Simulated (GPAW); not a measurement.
A run of GPAW 26.7.0 is set up as follows.

The input run.py:

```python
from ase import Atoms
from ase.dft.bandgap import bandgap
from ase.io import write
from ase.units import GPa
from gpaw import GPAW, PW

atoms = Atoms(['Ga', 'N'],
              cell=[[0.0, 2.135235, 2.135235],
                    [2.135235, 0.0, 2.135235],
                    [2.135235, 2.135235, 0.0]],
              scaled_positions=[[-0.009117, 0.012703, 0.000456],
                                [0.503965, 0.476921, 0.506192]],
              pbc=True)

calc = GPAW(mode=PW(800),
            xc='PBE',
            kpts={'size': (11, 11, 11), 'gamma': True},
            occupations={'name': 'fermi-dirac', 'width': 0.05},
            nbands=11,
            convergence={'density': 1e-05, 'energy': 1e-05},
            maxiter=150,
            txt='gpaw.txt')
atoms.calc = calc
energy = atoms.get_potential_energy()
forces = atoms.get_forces()
stress = atoms.get_stress()
calc.write('gs.gpw')
write('result.traj', atoms)
print(f'Energy: {energy:.6f} eV')
print('Forces (eV/A):')
print(forces.round(4))
print('Stress (GPa):', (stress / GPa).round(3))
print('Fermi level:', round(calc.get_fermi_level(), 4), 'eV')
print(f'Gap: {bandgap(calc)[0]:.4f} eV, direct: {bandgap(calc, direct=True)[0]:.4f} eV')
```

Potentials or basis: GPAW PAW data sets (gpaw-data 1.2.1), pw.

Run with:

```console
$ OMP_NUM_THREADS=1 python run.py
```

Task: Estimate the pressure.

Result: 2.9 GPa.

Task: Estimate the largest force.

Result: 0.334 eV/Å.

Task: Predict the band gap on the k mesh.

Result: 0.58 eV, indirect (least direct gap 2.31 eV).

Stress tensor (GPa, compression positive):
```
 3.66  0.04 -0.06
 0.04  2.33  0.03
-0.06  0.03  2.72
```

Caveat: an odd mesh through Γ misses points on the zone boundary, where band edges often lie.

Time and hardware: the PBE single point behind this (2 atoms in its input) took 1.9 min on one thread of Arm Neoverse V1. The host was shared, so the time is rough.
